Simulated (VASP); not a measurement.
**CaS (strained measured structure): one PBE single-point calculation in two programs**

```yaml
crystal:
  lattice:
    - [0.00000, 2.82031, 2.82031]
    - [2.82031, 0.00000, 2.82031]
    - [2.82031, 2.82031, 0.00000]
  atoms:
    - { symbol: Ca, position: [0.00000, 0.00000, 0.00000] }
    - { symbol: S, position: [0.50000, 0.50000, 0.50000] }
```

Each program uses its own PAW datasets. VASP's cell holds 16 valence electrons and the unnamed code's 16. The unnamed code's stress includes a Pulay correction; VASP's doesn't.

Cutoffs: 520 eV in VASP, 420 eV in the unnamed code. k meshes: 8×8×8 and 8×8×8.

```json
{"": "gap between bands v and c", "VASP": "2.29 eV", "unnamed code": "2.30 eV"}
{"": "least direct gap", "VASP": "3.12 eV", "unnamed code": "3.12 eV"}
{"": "pressure", "VASP": "2.5 GPa", "unnamed code": "2.3 GPa"}
```

Band v is the last that the valence electrons fill when counted band by band, and c is the next. Levels in eV from the top of v, the unnamed code:

| point | v−1 | v | c | c+1 |
| --- | --- | --- | --- | --- |
| Γ | 0.00 | 0.00 | 4.16 | 4.16 |
| X | -0.83 | -0.83 | 2.30 | 5.65 |
| K | -1.93 | -1.06 | 3.67 | 6.40 |
| L | -1.21 | -1.21 | 5.27 | 6.16 |
| W | -1.83 | -1.60 | 4.85 | 4.85 |

VASP:

| point | v−1 | v | c | c+1 |
| --- | --- | --- | --- | --- |
| Γ | 0.00 | 0.00 | 4.16 | 4.16 |
| X | -0.83 | -0.83 | 2.29 | 5.66 |
| K | -1.93 | -1.06 | 3.67 | 6.40 |
| L | -1.22 | -1.22 | 5.28 | 6.16 |
| W | -1.83 | -1.61 | 4.86 | 4.86 |

Cost: the PBE single point behind this (2 atoms in its input) took 26 s on one MPI rank of Intel Xeon Platinum 8488C. Launch command: `mpirun -np 1 vasp_std`. The host was shared, so the time is rough.
